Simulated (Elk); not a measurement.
# MgBr2 in Elk: the effect of functional

Crystal: MgBr2.

```
Br Mg
1.0
     3.81000    0.00000    0.00000
    -1.90500    3.29956    0.00000
     0.00000    0.00000    6.26000
Br Mg
2 1
Cartesian
  1.9050 1.0999 4.6950
  0.0000 2.1997 1.5650
  0.0000 0.0000 0.0000
```

Alike in all runs:

- Program: Elk 11.2.3 (patched build)
- Task: band structure
- Potentials or basis: APW+lo
- rgkmax: 8
- k mesh: 8 × 8 × 5
- Occupations: fermi-dirac, width 0.05 eV
- Spin: no spin polarisation

```csv
functional,gap on the mesh (eV)
PBEsol,?
LDA,3.94
TB-mBJ,6.08
```

What does the run with functional PBEsol give?

gap on the mesh 4.13 eV.

Caveats: this is a model potential without an energy functional, so only levels have meaning (some runs).

Run times: 3 timed runs behind this (inputs of 3 atoms) needed 74 s to 12 min of wall time each, on 4 threads of Intel Xeon at 2.5 GHz (Skylake/Cascade Lake). The hosts were shared, so the times are rough.
